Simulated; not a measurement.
SnS:

```
CELL_PARAMETERS angstrom
2.07400 -5.74000 0.00000
2.07400 5.74000 0.00000
0.00000 0.00000 4.17700
ATOMIC_POSITIONS crystal
Sn 0.12000 0.88000 0.75000
Sn 0.88000 0.12000 0.25000
S 0.34900 0.65100 0.75000
S 0.65100 0.34900 0.25000
```

Measurements of this composition are mostly on another form, of space group No. 62.

* Program: an electronic-structure code
* Task: relaxation of cell and atoms
* Functional: RPBE
* Dispersion: D3(BJ)
* Potentials or basis: built-in PAW
* Cutoff: 420 eV (not typed: the program's choice for these potentials)
* k mesh: 7 × 7 × 7
* Occupations: fermi-dirac, width 0.05 eV
* Spin: no spin polarisation

At the start: volume 24.86 Å³/atom.

**Question.** Where does the relaxation end?

**Answer.** It ends after 9 steps and the volume is 18.83 Å³/atom (-24.3 %); space group Cmcm (No. 63, to 0.05 Å).

The path:
```csv
step,energy change (eV),largest force (eV/Å),volume (Å³)
1,0.0000,0.4236,99.45
2,-0.8432,0.3314,86.90
3,-1.2049,0.2859,77.03
4,-1.2326,0.1306,74.57
5,-1.2366,0.0247,75.47
6,-1.2371,0.0112,75.37
7,-1.2373,0.0034,75.32
8,-1.2373,0.0003,75.32
9,-1.2325,0.0011,75.32
```

Final structure:
```
CELL_PARAMETERS angstrom
1.92212 -5.16198 0.00000
1.92212 5.16198 0.00000
0.00000 0.00000 3.79578
ATOMIC_POSITIONS crystal
Sn 0.11584 0.88416 0.75000
Sn 0.88416 0.11584 0.25000
S 0.36316 0.63684 0.75000
S 0.63684 0.36316 0.25000
```

Caveat: the volume moved by over 15 %; the plane-wave basis is chosen anew once the cell has moved, so the energies of steps on either side of that aren't comparable; the volume moved by -24 % from the deposited cell, more than functionals usually miss; pairwise dispersion overbinds metals, which lowers pressure and volume; the PAW data sets come from PBE, with cores solved anew for the run's functional, which leaves a small shift of forces and pressure.

Time and hardware: the RPBE+D3(BJ) cell relaxation behind this (4 atoms in its input) took 1.8 min (wall time) on 2 threads of AMD EPYC (Zen 3), with a peak memory of 0.51 GiB. The command was `dft run input.yaml --threads 2 --pin off --max-ram 5632MiB --backend cpu --events-out ev --progress --plain --runs-dir out`. The host was shared, so the time is rough. The program was a development build.
